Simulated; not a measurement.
P$_{2}$Ru: where the heat goes in a short trajectory

The calculation used DFT PBEsol, scalar-relativistic, plane waves, PAW. Cutoff 420 eV, shifted (0.5, 0.5, 0.5 steps) 2×2×2 k-points, Fermi–Dirac smearing of 0.1 eV. The mesh is coarse. No spin polarisation.

18 atoms start on the lattice sites below (V = 270.0 Å³, 1.04 times the source cell's; static pressure -9.31 GPa, largest force component 0.17 eV/Å) with velocities drawn for 1200 K; Langevin thermostat aiming at the same temperature, at which the real crystal may have melted, fixed cell, 64 steps of 3 fs.

```
CELL_PARAMETERS angstrom
-5.18424 0.00000 2.90868
0.00000 -5.96903 0.00000
5.18424 0.00000 5.81736
ATOMIC_POSITIONS crystal
P 0.89220 0.62730 0.05390
P 0.22553 0.62730 0.38723
P 0.55887 0.62730 0.72057
P 0.44113 0.37270 0.27943
P 0.77447 0.37270 0.61277
P 0.10780 0.37270 0.94610
P 0.72553 0.87270 0.38723
P 0.05887 0.87270 0.72057
P 0.39220 0.87270 0.05390
P 0.94113 0.12730 0.27943
P 0.27447 0.12730 0.61277
P 0.60780 0.12730 0.94610
Ru 0.00000 0.00000 0.00000
Ru 0.33333 0.00000 0.33333
Ru 0.66667 0.00000 0.66667
Ru 0.83333 0.50000 0.33333
Ru 0.16667 0.50000 0.66667
Ru 0.50000 0.50000 0.00000
```

| t (fs) | T (K) | kinetic energy (meV/atom) | potential energy over the first frame (meV/atom) | P with the kinetic part (GPa) |
| --- | --- | --- | --- | --- |
| 0.0 | 1133 | 146.5 | 0.0 | -8.27 |
| 12.0 | 705 | 91.2 | 53.7 | -7.51 |
| 24.0 | 370 | 47.8 | 111.1 | -5.95 |
| 36.0 | 536 | 69.2 | 98.8 | -6.04 |
| 48.0 | 669 | 86.5 | 80.6 | -6.58 |
| 60.0 | 745 | 96.3 | 88.7 | -6.29 |
| 72.0 | 619 | 80.0 | 102.8 | -5.75 |
| 84.0 | 850 | 109.9 | 86.9 | -5.92 |
| 96.0 | 879 | 113.7 | 100.2 | -5.35 |
| 108.0 | 779 | 100.6 | 118.0 | -4.49 |
| 120.0 | 961 | 124.2 | 100.6 | -5.08 |
| 132.0 | 1024 | 132.3 | 87.3 | -6.20 |
| 144.0 | 710 | 91.7 | 105.1 | -6.30 |
| 156.0 | 648 | 83.7 | 118.5 | -5.39 |
| 168.0 | 698 | 90.3 | 114.9 | -4.70 |
| 180.0 | 798 | 103.1 | 107.9 | -4.94 |
| 192.0 | 1164 | 150.4 | 61.5 | -6.84 |

T counts 3N degrees of freedom. Means over every step of the second half, not only the rows shown: T = 836 K, kinetic energy 108.0 meV/atom, potential energy 104.0 meV/atom, P = -5.40 GPa.

**Question.** Does the potential energy follow equipartition for harmonic vibrations?

**Answer.** In a harmonic crystal each vibration holds as much potential as kinetic energy on average; T is counted on all 3N degrees of freedom here, and the thermostat also drives the centre of mass, which has no potential energy, so the share is (N − 1)/N of the kinetic energy, 102.0 meV/atom. The run has 104.0, a ratio of 1.02. That is near one, as for a crystal vibrating about its sites. So short a run gives a rough mean. T is still well under the temperature that the thermostat aims for. Electronic entropy is part of the potential energy at this smearing.

**Question.** Split the rise of pressure into the kinetic part and the rest. Can a thermal Grüneisen parameter be estimated?

**Answer.** The program counts the kinetic part as N k_B T/V = 0.77 GPa. The pressure lies 3.91 GPa over the static one in all, so the forces add 3.14 GPa. For a harmonic mode with ω ∝ V^(−γ) and an amplitude that scales with the cell, the forces add (2γ − 2/3)U/V, which needs no equipartition; when U equals the kinetic energy K, this and the kinetic part 2K/(3V) sum to the Mie–Grüneisen γE_th/V. With U = N × 104.0 meV, γ = 1/3 + V ΔP_forces/(2U) = 1.75, for harmonic vibrations a mean over the modes weighted by their potential energy, for uniform scaling of the cell (in a layered or otherwise anisotropic crystal this differs from γ under hydrostatic pressure). Most solids fall between 1 and 3, and tetrahedral, framework and layered ones often lower; anharmonic motion and pressure swings in a cell of 18 atoms make this value uncertain by tenths or more.

Wall time of the runs with 18 atoms in the input: PBEsol single point, 2 s; PBEsol dynamics run, 1.8 min. They ran on 4 threads (processor not recorded). Launch command: `dft run input.yaml --threads 4 --pin off --max-ram 5120MiB --backend cpu --events-out ev --progress --plain --runs-dir out`. Each time covers all that its run computed. The program was a development build.
